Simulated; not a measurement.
**How the vibrations of CdAu change with volume**

Method: DFT LDA, scalar-relativistic, plane waves, PAW. Plane waves to 420 eV; Γ-centred k mesh 12×12×12; Fermi-Dirac smearing of 0.15 eV. No spin polarisation. Phonons by linear response, acoustic sum rule imposed.

Relaxed structure:
```
Cd Au
1.0
     3.28084    0.00000    0.00000
     0.00000    3.28084    0.00000
     0.00000    0.00000    3.28084
Cd Au
1 1
Cartesian
  1.6404 1.6404 1.6404
  0.0000 0.0000 0.0000
```

In a metal, frequencies depend on the k mesh and the smearing, soft modes most. Spin–orbit coupling is left out, which can shift energies with elements as heavy as these.

Cells at 0.98 and 1.02 times the equilibrium volume were relaxed in shape and atoms as far as symmetry leaves them free; γ = −d ln ν / d ln V, modes matched by rank.

Task: Give the optical frequencies at Γ (cm⁻¹) at the three volumes and the mode Grüneisen parameters.

Result:
| 0.98 V | V | 1.02 V | γ | degeneracy |
| --- | --- | --- | --- | --- |
| 136 | 128 | 120 | 3.04 | 3 |

Task: What pressures hold the two strained cells, and what bulk modulus follows?

Result: 2.83 GPa at 0.98 V and -2.48 GPa at 1.02 V, so B = −dP/d ln V ≈ 133 GPa.

Wall times, where recorded: LDA single point (2 runs, 2 atoms), 3.2 to 3.3 s each; LDA cell relaxation (2 atoms), 14 s; LDA phonon run (3 runs), 41 to 42 s each. They ran on one thread of Arm Neoverse V1. This isn't a like-for-like benchmark. The hosts were shared, and the program was a development build.
